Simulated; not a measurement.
Pa, a database entry at a rescaled volume

```
Pa
1.0
    -1.96299    1.96299    1.61941
     1.96299   -1.96299    1.61941
     1.96299    1.96299   -1.61941
Pa
1
Direct
  0.00000 0.00000 0.00000
```

Method: PBE, no spin polarisation; PAW, plane waves to 420 eV, 13×13×13 Γ-centred mesh, fermi-dirac occupations (width 0.1 eV), atoms fixed.

Task: What does the stress say?

Result: The pressure is -0.6 GPa (compression positive), so with the atoms held at these fractions the cell would first shrink. The principal stresses -2.4, 0.3, 0.3 GPa differ, so its shape would change too.

Task: What happens at the Fermi level?

Result: It is a metal, with about 2.5 states/eV a cell as the mean within 0.25 eV of the Fermi level, mostly Pa f (70 %) and Pa d (24 %).

Task: What do density and ELF say about some of the short contacts?

Result: Pa–Pa at 3.21 Å: least valence density 0.24 e/Å³ and ELF 0.16 there. These are pseudo-fields; inside the PAW spheres they differ from the all-electron ones.

Origin: a database entry at a rescaled volume. Caveats: many states at the Fermi level without spin polarisation, so a magnetic state may lie lower.

Time and hardware: the run behind this took 6.4 s (wall time) on one thread (processor not recorded). The program was a development build.
